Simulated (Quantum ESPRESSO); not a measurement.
# GaN (P6_3mc) in Quantum ESPRESSO: a series of runs

Aim: see how the results for GaN move with the level of theory and the settings. Levels: PBEsol, PBE. Tasks: phonons, Wannier functions, Berry-phase polarisation.

Program: Quantum ESPRESSO 7.5. These are calculated values, not measurements. Logs are shortened: lines on timing, memory, paths and dates and some standing lists are left out, and cuts for length are marked.

**The experiment to reproduce.**

“Studying electronic properties in GaN without electrical contacts using γ-γ vs e−-γ Perturbed Angular Correlations”, 2019, pmc:6823545 quotes, for a bulk crystal of GaN: band gap 3.503 ± 0.005 eV (direct).

The results are compared with them further down.

**1. The structure**

It takes space group P6_3mc (No. 186, hexagonal). Conventional cell: a = 3.180 Å, b = 3.180 Å, c = 5.166 Å, α = 90.00°, β = 90.00°, γ = 120.00°. Around Ga (site symmetry 3m) lie 4 N at 1.94 to 1.95 Å. N (site symmetry 3m) has 4 Ga at 1.94 to 1.95 Å as nearest neighbours.

**2. Phonons, PBEsol**

pw.in reads:

```
&CONTROL
  calculation = 'scf'
  prefix = 'pwscf'
  outdir = './tmp'
  pseudo_dir = './pseudo'
  tprnfor = .true.
  tstress = .true.
  disk_io = 'low'
/
&SYSTEM
  ibrav = 0
  nat = 4
  ntyp = 2
  ecutwfc = 84
  nbnd = 26
  occupations = 'smearing'
  smearing = 'fd'
  degauss = 0.00367493
/
&ELECTRONS
  conv_thr = 8d-10
  electron_maxstep = 120
  mixing_beta = 0.5
/
ATOMIC_SPECIES
Ga    69.7230 Ga.upf
N     14.0070 N.upf
CELL_PARAMETERS angstrom
   3.1800000000    0.0000000000    0.0000000000
  -1.5900000000    2.7539607840    0.0000000000
   0.0000000000    0.0000000000    5.1660000000
ATOMIC_POSITIONS crystal
Ga     0.6666666667    0.3333333333    0.5000000000
Ga     0.3333333333    0.6666666667    0.0000000000
N      0.6666666667    0.3333333333    0.8750000000
N      0.3333333333    0.6666666667    0.3750000000
K_POINTS automatic
8 8 4 0 0 1
```

relax.in reads:

```
&CONTROL
  calculation = 'vc-relax'
  prefix = 'pwscf'
  outdir = './tmp'
  pseudo_dir = './pseudo'
  tprnfor = .true.
  tstress = .true.
  disk_io = 'low'
  nstep = 40
  forc_conv_thr = 0.0001
  etot_conv_thr = 1d-06
/
&SYSTEM
  ibrav = 0
  nat = 4
  ntyp = 2
  ecutwfc = 84
  nbnd = 26
  occupations = 'smearing'
  smearing = 'fd'
  degauss = 0.00367493
/
&ELECTRONS
  conv_thr = 8d-10
  electron_maxstep = 120
  mixing_beta = 0.5
/
&IONS
  ion_dynamics = 'bfgs'
/
&CELL
  cell_dynamics = 'bfgs'
  press = 0
  press_conv_thr = 0.2
/
ATOMIC_SPECIES
Ga    69.7230 Ga.upf
N     14.0070 N.upf
CELL_PARAMETERS angstrom
   3.1800000000    0.0000000000    0.0000000000
  -1.5900000000    2.7539607840    0.0000000000
   0.0000000000    0.0000000000    5.1660000000
ATOMIC_POSITIONS crystal
Ga     0.6666666667    0.3333333333    0.5000000000
Ga     0.3333333333    0.6666666667    0.0000000000
N      0.6666666667    0.3333333333    0.8750000000
N      0.3333333333    0.6666666667    0.3750000000
K_POINTS automatic
8 8 4 0 0 1
```

scf2.in reads:

```
&CONTROL
  calculation = 'scf'
  prefix = 'pwscf'
  outdir = './tmp'
  pseudo_dir = './pseudo'
  tprnfor = .true.
  tstress = .true.
  disk_io = 'low'
/
&SYSTEM
  ibrav = 0
  nat = 4
  ntyp = 2
  ecutwfc = 84
  nbnd = 26
  occupations = 'fixed'
/
&ELECTRONS
  conv_thr = 1d-13
  electron_maxstep = 120
  mixing_beta = 0.5
  startingpot = 'file'
  startingwfc = 'file'
/
ATOMIC_SPECIES
Ga    69.7230 Ga.upf
N     14.0070 N.upf
CELL_PARAMETERS angstrom
   3.1836660607    0.0000000000    0.0000000000
  -1.5918330304    2.7571356857    0.0000000000
   0.0000000000    0.0000000000    5.1869500119
ATOMIC_POSITIONS crystal
Ga     0.6666666667    0.3333333333    0.4991813763
Ga     0.3333333333    0.6666666667   -0.0008186237
N      0.6666666667    0.3333333333    0.8758186237
N      0.3333333333    0.6666666667    0.3758186237
K_POINTS automatic
8 8 4 0 0 1
```

ph.in reads:

```
phonons of GaN
&INPUTPH
  prefix = 'pwscf'
  outdir = './tmp'
  tr2_ph = 1d-16
  fildyn = 'dyn'
  niter_ph = 60
  alpha_mix(1) = 0.7
  epsil = .true.
/
0.0000000000 0.0000000000 0.0000000000
```

dynmat.in reads:

```
&INPUT
  fildyn = 'dyn'
  asr = 'crystal'
  lperm = .true.
  filout = 'dynmat.disp'
  fileig = 'dynmat.eig'
/
```

dynmat_lo.in reads:

```
&INPUT
  fildyn = 'dyn'
  asr = 'crystal'
  filout = 'dynmat_lo.disp'
  fileig = 'dynmat_lo.eig'
  q(1) = 0
  q(2) = 0
  q(3) = 1
/
```

Potentials or basis: PseudoDojo 0.4.1 SR PBEsol standard.

Run with:

```console
OMP_NUM_THREADS=1 pw.x -in pw.in > pw.out
OMP_NUM_THREADS=1 pw.x -in relax.in > relax.out
OMP_NUM_THREADS=1 pw.x -in scf2.in > scf2.out
OMP_NUM_THREADS=1 ph.x -in ph.in > ph.out
OMP_NUM_THREADS=1 dynmat.x -in dynmat.in > dynmat.out
OMP_NUM_THREADS=1 dynmat.x -in dynmat_lo.in > dynmat_lo.out
```

pw.out:

```text
This program is part of the open-source Quantum ESPRESSO suite
     for quantum simulation of materials; please cite
[... 9 lines left out ...]
     --------------------
     sticks:   dense  smooth     PW     G-vecs:    dense   smooth      PW
     Sum         847     847    241                31863    31863    4927

     Using Slab Decomposition

     bravais-lattice index     =            0
     lattice parameter (alat)  =       6.0093  a.u.
     unit-cell volume          =     305.3064 (a.u.)^3
     number of atoms/cell      =            4
     number of atomic types    =            2
     number of electrons       =        36.00
     number of Kohn-Sham states=           26
     kinetic-energy cutoff     =      84.0000  Ry
     charge density cutoff     =     336.0000  Ry
     scf convergence threshold =      8.0E-10
     mixing beta               =       0.5000
     number of iterations used =            8  plain     mixing
     Exchange-correlation= PBESOL
                           (   1   4  10   8   0   0   0)

     celldm(1)=   6.009329  celldm(2)=   0.000000  celldm(3)=   0.000000
     celldm(4)=   0.000000  celldm(5)=   0.000000  celldm(6)=   0.000000

     crystal axes: (cart. coord. in units of alat)
               a(1) = (   1.000000   0.000000   0.000000 )
               a(2) = (  -0.500000   0.866025   0.000000 )
               a(3) = (   0.000000   0.000000   1.624528 )

     reciprocal axes: (cart. coord. in units 2 pi/alat)
               b(1) = (  1.000000  0.577350 -0.000000 )
               b(2) = (  0.000000  1.154701  0.000000 )
               b(3) = (  0.000000 -0.000000  0.615563 )

     PseudoPot. # 1 for Ga read from file:
     Ga.upf
     Pseudo is Norm-conserving + core correction, Zval = 13.0
     Generated using ONCVPSP code by D. R. Hamann
     Using radial grid of 1902 points,  6 beta functions with:
                l(1) =   0
                l(2) =   0
                l(3) =   1
                l(4) =   1
                l(5) =   2
                l(6) =   2

     PseudoPot. # 2 for N  read from file:
     N.upf
     Pseudo is Norm-conserving + core correction, Zval =  5.0
     Generated using ONCVPSP code by D. R. Hamann
     Using radial grid of 1058 points,  4 beta functions with:
                l(1) =   0
                l(2) =   0
                l(3) =   1
                l(4) =   1

     atomic species   valence    mass     pseudopotential
     Ga               13.00    69.72300     Ga( 1.00)
     N                 5.00    14.00700     N ( 1.00)

     12 Sym. Ops. (no inversion) found ( 6 have fractional translation)

   Cartesian axes

     site n.     atom                  positions (alat units)
         1        Ga     tau(   1) = (   0.5000000   0.2886751   0.8122642  )
         2        Ga     tau(   2) = (  -0.0000000   0.5773503   0.0000000  )
         3        N      tau(   3) = (   0.5000000   0.2886751   1.4214623  )
         4        N      tau(   4) = (  -0.0000000   0.5773503   0.6091981  )

     number of k points=    20  Fermi-Dirac smearing, width (Ry)=  0.0037
                       cart. coord. in units 2pi/alat
        k(    1) = (   0.0000000   0.0000000   0.0769454), wk =   0.0156250
        k(    2) = (   0.0000000   0.0000000   0.2308362), wk =   0.0156250
        k(    3) = (   0.0000000   0.1443376   0.0769454), wk =   0.0937500
        k(    4) = (   0.0000000   0.1443376   0.2308362), wk =   0.0937500
        k(    5) = (   0.0000000   0.2886751   0.0769454), wk =   0.0937500
        k(    6) = (   0.0000000   0.2886751   0.2308362), wk =   0.0937500
[... 12 lines left out ...]
        k(   19) = (   0.2500000   0.5773503   0.0769454), wk =   0.0937500
        k(   20) = (   0.2500000   0.5773503   0.2308362), wk =   0.0937500

     Dense  grid:    31863 G-vectors     FFT dimensions: (  36,  36,  60)

     Initial potential from superposition of free atoms

     starting charge      35.9951, renormalised to      36.0000
     Starting wfcs are   26 randomized atomic wfcs

     Self-consistent Calculation

     iteration #  1     ecut=    84.00 Ry     beta= 0.50
     Davidson diagonalization with overlap
     ethr =  1.00E-02,  avg # of iterations =  4.4

     total energy              =    -346.60537933 Ry
     estimated scf accuracy    <       0.96291516 Ry

     iteration #  2     ecut=    84.00 Ry     beta= 0.50
     Davidson diagonalization with overlap
     ethr =  2.67E-03,  avg # of iterations =  2.0

     total energy              =    -346.89259928 Ry
     estimated scf accuracy    <       0.18417557 Ry

     iteration #  3     ecut=    84.00 Ry     beta= 0.50
     Davidson diagonalization with overlap
     ethr =  5.12E-04,  avg # of iterations =  2.0

     negative rho (up, down):  8.122E-07 0.000E+00

     total energy              =    -346.92224121 Ry
     estimated scf accuracy    <       0.00640072 Ry

     iteration #  4     ecut=    84.00 Ry     beta= 0.50
     Davidson diagonalization with overlap
     ethr =  1.78E-05,  avg # of iterations =  4.7

     total energy              =    -346.92280552 Ry
     estimated scf accuracy    <       0.00114406 Ry

     iteration #  5     ecut=    84.00 Ry     beta= 0.50
     Davidson diagonalization with overlap
     ethr =  3.18E-06,  avg # of iterations =  2.1

     total energy              =    -346.92288539 Ry
     estimated scf accuracy    <       0.00005860 Ry

     iteration #  6     ecut=    84.00 Ry     beta= 0.50
     Davidson diagonalization with overlap
     ethr =  1.63E-07,  avg # of iterations =  2.8

     total energy              =    -346.92290750 Ry
     estimated scf accuracy    <       0.00001567 Ry

     iteration #  7     ecut=    84.00 Ry     beta= 0.50
     Davidson diagonalization with overlap
     ethr =  4.35E-08,  avg # of iterations =  1.2

     total energy              =    -346.92290822 Ry
     estimated scf accuracy    <       0.00000211 Ry

     iteration #  8     ecut=    84.00 Ry     beta= 0.50
     Davidson diagonalization with overlap
     ethr =  5.86E-09,  avg # of iterations =  2.0

     total energy              =    -346.92290835 Ry
     estimated scf accuracy    <       0.00000018 Ry

     iteration #  9     ecut=    84.00 Ry     beta= 0.50
     Davidson diagonalization with overlap
     ethr =  5.12E-10,  avg # of iterations =  2.5

     End of self-consistent calculation

          k = 0.0000 0.0000 0.0769 (  3965 PWs)   bands (ev):

    -5.3261  -4.4649  -2.8883  -2.8784  -2.8784  -2.8201  -2.8201  -2.6225
    -2.6225  -2.5279  -2.5279  -1.3867   3.7666   9.6363   9.6363  10.1045
    10.6259  10.6259  13.0446  14.9543  19.7197  20.5439  20.5439  21.0483
    22.2306  22.2306

          k = 0.0000 0.0000 0.2308 (  3976 PWs)   bands (ev):

    -5.0004  -4.6277  -2.8690  -2.8690  -2.8446  -2.8446  -2.7411  -2.5878
    -2.5878  -2.5489  -2.5489  -2.2166   5.6022   7.9623   9.9164   9.9164
    10.3263  10.3263  14.4851  15.0699  19.1683  19.4965  20.7737  20.7737
    21.4286  21.4286

          k = 0.0000 0.1443 0.0769 (  3968 PWs)   bands (ev):

    -5.1776  -4.4260  -2.8765  -2.8566  -2.8272  -2.7984  -2.7900  -2.6320
    -2.6235  -2.5540  -2.5250  -1.2664   3.9702   8.5771   9.2723   9.3266
    10.3434  10.4791  13.8801  15.8141  19.1630  19.6682  20.9259  21.1227
    21.7649  22.5579

          k = 0.0000 0.1443 0.2308 (  3968 PWs)   bands (ev):

    -4.8813  -4.5589  -2.8557  -2.8437  -2.8297  -2.8158  -2.7171  -2.5982
    -2.5889  -2.5484  -2.5376  -2.0724   5.6704   7.7218   9.0336   9.6452
     9.7328  10.1215  15.0358  15.8363  18.5641  18.9935  20.5483  21.1742
    21.2666  21.8153

          k = 0.0000 0.2887 0.0769 (  3966 PWs)   bands (ev):
[... 6 lines left out ...]
          k = 0.0000 0.2887 0.2308 (  3967 PWs)   bands (ev):

    -4.6233  -4.4224  -2.8336  -2.8006  -2.7899  -2.7483  -2.6637  -2.6465
    -2.5818  -2.5447  -2.2774  -1.6945   5.4898   6.5692   7.8198   9.0659
     9.2459   9.6507  15.3597  16.4107  17.9744  18.6575  20.4077  21.1098
    21.8818  22.6374

          k = 0.0000 0.4330 0.0769 (  3973 PWs)   bands (ev):

    -4.5461  -4.3052  -2.8335  -2.8016  -2.7294  -2.6794  -2.6484  -2.6097
    -2.5626  -2.5097  -1.9268  -0.6827   4.4100   5.7065   6.3909   8.1333
     9.1363   9.7388  15.3896  16.1565  17.4597  18.9881  20.9167  21.2671
    22.2709  23.8374

          k = 0.0000 0.4330 0.2308 (  3978 PWs)   bands (ev):

    -4.4278  -4.3289  -2.8414  -2.7990  -2.7540  -2.6888  -2.6444  -2.5988
    -2.5527  -2.5320  -1.6838  -1.1830   4.4228   5.0543   7.7960   8.5569
     9.1448   9.2152  14.9405  15.7930  18.1591  18.7449  20.6077  20.8842
    22.1431  23.3226

          k = 0.0000-0.5774 0.0769 (  3990 PWs)   bands (ev):

    -4.4531  -4.2928  -2.8389  -2.8008  -2.7036  -2.7017  -2.6229  -2.5898
    -2.5354  -2.5040  -1.3208  -0.7965   4.0169   5.1459   6.6350   7.9227
     8.5636   9.5905  15.5475  15.6654  17.4040  19.0415  21.0133  21.1334
    22.4684  24.1013

          k = 0.0000-0.5774 0.2308 (  3960 PWs)   bands (ev):

    -4.3681  -4.3018  -2.8500  -2.8057  -2.7455  -2.6693  -2.6325  -2.5727
    -2.5323  -2.5220  -1.1999  -0.9763   3.8134   4.2914   8.0676   8.3607
     9.0439   9.0453  14.7238  15.4637  18.2435  18.6486  20.6546  20.7952
    22.1513  23.5501

          k = 0.1250 0.2165 0.0769 (  3961 PWs)   bands (ev):

    -4.9304  -4.3709  -2.8435  -2.8327  -2.7742  -2.7662  -2.6772  -2.6220
    -2.6218  -2.5831  -2.5099  -1.0487   4.3334   7.4372   7.8479   8.8547
    10.0287  10.0831  14.8364  16.8888  18.4387  18.6611  20.9050  21.1079
    21.6253  23.1261

          k = 0.1250 0.2165 0.2308 (  3965 PWs)   bands (ev):

    -4.6931  -4.4576  -2.8300  -2.8102  -2.7979  -2.7814  -2.6810  -2.6419
    -2.5774  -2.5550  -2.3748  -1.8142   5.6458   7.0164   8.1627   8.9676
     9.4479   9.5786  15.5789  16.6808  17.9654  18.5531  20.2630  20.9241
    21.8116  22.3837

          k = 0.1250 0.3608 0.0769 (  3965 PWs)   bands (ev):

    -4.6195  -4.3167  -2.8286  -2.8067  -2.7325  -2.6947  -2.6581  -2.6247
    -2.5766  -2.5347  -2.1656  -0.7245   4.6957   6.1236   6.6662   7.8620
     9.3969   9.5296  15.8197  17.2288  17.4165  18.7806  20.3566  21.1202
    21.7133  23.8547

          k = 0.1250 0.3608 0.2308 (  3967 PWs)   bands (ev):

    -4.4753  -4.3510  -2.8159  -2.7895  -2.7664  -2.7236  -2.6572  -2.6383
    -2.5583  -2.5472  -1.9073  -1.3423   5.0010   5.7071   7.7497   8.2185
     8.8059   9.3443  15.6925  16.5995  18.0859  18.7832  20.1103  20.4331
    22.1383  23.0360
[... 22 lines left out ...]
          k = 0.2500 0.4330 0.2308 (  3972 PWs)   bands (ev):

    -4.3563  -4.2999  -2.7957  -2.7854  -2.7462  -2.7025  -2.6438  -2.6315
    -2.5604  -2.5445  -1.3048  -0.9028   4.5114   4.9063   6.8385   7.6398
     8.3519   9.2771  16.4613  16.6474  18.5323  18.8000  19.3706  19.9251
    22.6494  23.7244

          k = 0.2500 0.5774 0.0769 (  3963 PWs)   bands (ev):

    -4.3629  -4.3053  -2.8707  -2.7322  -2.6858  -2.6525  -2.6450  -2.6084
    -2.5815  -2.5504  -0.9815  -0.6680   4.6681   5.2639   5.7798   7.4611
     7.9878   8.2547  15.9678  17.9235  18.3613  18.7552  20.2175  20.4433
    23.2736  23.4608

          k = 0.2500 0.5774 0.2308 (  3976 PWs)   bands (ev):

    -4.3114  -4.2878  -2.7991  -2.7674  -2.7572  -2.6901  -2.6174  -2.6030
    -2.5733  -2.5692  -0.8908  -0.7563   4.3199   4.5502   6.2511   7.1703
     8.7221   9.0997  16.4635  17.2485  17.9342  18.5302  19.7261  19.7468
    23.5164  24.1013

     the Fermi energy is    12.0195 ev

!    total energy              =    -346.92290840 Ry
     estimated scf accuracy    <          1.1E-10 Ry
     smearing contrib. (-TS)   =      -0.00000000 Ry
     internal energy E=F+TS    =    -346.92290840 Ry

     The total energy is F=E-TS. E is the sum of the following terms:
     one-electron contribution =    -104.63332487 Ry
     hartree contribution      =      86.93510458 Ry
     xc contribution           =     -95.21773974 Ry
     ewald contribution        =    -234.00694837 Ry

     convergence has been achieved in   9 iterations

     Forces acting on atoms (cartesian axes, Ry/au):

     atom    1 type  1   force =    -0.00000000    0.00000000   -0.00518680
     atom    2 type  1   force =     0.00000000   -0.00000000   -0.00518680
     atom    3 type  2   force =     0.00000000    0.00000000    0.00518680
     atom    4 type  2   force =     0.00000000   -0.00000000    0.00518680

     Total force =     0.010374     Total SCF correction =     0.000017

     Computing stress (Cartesian axis) and pressure

          total   stress  (Ry/bohr**3)                   (kbar)     P=       12.31
   0.00003646   0.00000000  -0.00000000            5.36        0.00       -0.00
  -0.00000000   0.00003646  -0.00000000           -0.00        5.36       -0.00
  -0.00000000  -0.00000000   0.00017812           -0.00       -0.00       26.20

=------------------------------------------------------------------------------=
   JOB DONE.
=------------------------------------------------------------------------------=
```

Wall time 11 min (1 thread of Intel Xeon 6975P-C (Granite Rapids), shared host); peak memory 0.09 GiB.

What came out:

```
Free energy                                             : -4720.1294 eV
Relaxed volume                                          : 11.38 Å³/atom
Relaxed cell                                            : a = 3.184 Å, b = 3.184 Å, c = 5.187 Å, α = 90.00°, β = 90.00°, γ = 120.00°
Space group after relaxing (to 0.05 Å)                  : P6_3mc (No. 186)
Pressure after relaxing                                 : 0.0 GPa
Electronic dielectric tensor (diagonal)                 : 5.91, 5.91, 5.90
Born charges (mean of the diagonal)                     : Ga +2.67; N -2.68 e
Highest phonon frequency at Γ, LO-TO splitting left out : 678 cm⁻¹
Static dielectric tensor (diagonal)                     : 10.25, 10.25, 11.09
```

Step by step:
| step | energy change (eV) | largest force (eV/Å) | pressure (GPa) | volume (Å³) |
| --- | --- | --- | --- | --- |
| 1 | 0.0000 | 0.1334 | 1.23 | 45.24 |
| 2 | -0.0027 | 0.0281 | 0.01 | 45.53 |
| 3 | -0.0027 | 0.0111 | -0.01 | 45.53 |
| 4 | -0.0027 | 0.0018 | -0.01 | 45.53 |
| 5 | -0.0027 | 0.0013 | 0.00 | 45.53 |
| 6 | -0.0027 | 0.0005 | 0.00 | 45.53 |

Final structure:
```
CELL_PARAMETERS angstrom
3.18367 0.00000 0.00000
-1.59183 2.75714 0.00000
0.00000 0.00000 5.18695
ATOMIC_POSITIONS crystal
Ga 0.66667 0.33333 0.49918
Ga 0.33333 0.66667 0.99918
N 0.66667 0.33333 0.87582
N 0.33333 0.66667 0.37582
```

Phonon frequencies in cm⁻¹ (negative: imaginary):
| q point | frequencies |
| --- | --- |
| (0.000, 0.000, 0.000) | 4 5 5 137 137 327 521 544 544 552 552 678 |

Electronic dielectric tensor:
```
5.91 0.00 0.00
0.00 5.91 0.00
0.00 0.00 5.90
```

Born effective charge tensors (e):
atom 1, Ga
```
2.63 0.00 0.00
0.00 2.63 0.00
0.00 0.00 2.76
```
atom 2, Ga
```
2.63 0.00 0.00
0.00 2.63 0.00
0.00 0.00 2.76
```
atom 3, N
```
-2.64  0.00  0.00
 0.00 -2.64  0.00
 0.00  0.00 -2.76
```
atom 4, N
```
-2.64  0.00  0.00
 0.00 -2.64  0.00
 0.00  0.00 -2.76
```

Optical modes at Γ, degenerate ones joined, polar ones without the macroscopic field:
```tsv
cm⁻¹	components	symmetry	active in	IR intensity, summed ((D/Å)²/amu)
137	2	E2	Raman	0.00
327	1	B1	silent	0.00
521	1	A1	IR and Raman	30.14
544	2	E1	IR and Raman	54.77
552	2	E2	Raman	0.00
678	1	B1	silent	0.00
```

Zone-centre frequencies without and with the macroscopic field along z (cm⁻¹):
```tsv
	optical modes in rising order
without	137 137 327 521 544 544 552 552 678
with the field	137 137 327 544 544 552 552 678 715
```

Static dielectric tensor, electrons and zone-centre modes:
```
10.25  0.00  0.00
 0.00 10.25  0.00
 0.00  0.00 11.09
```

[end of part 1 of 3]
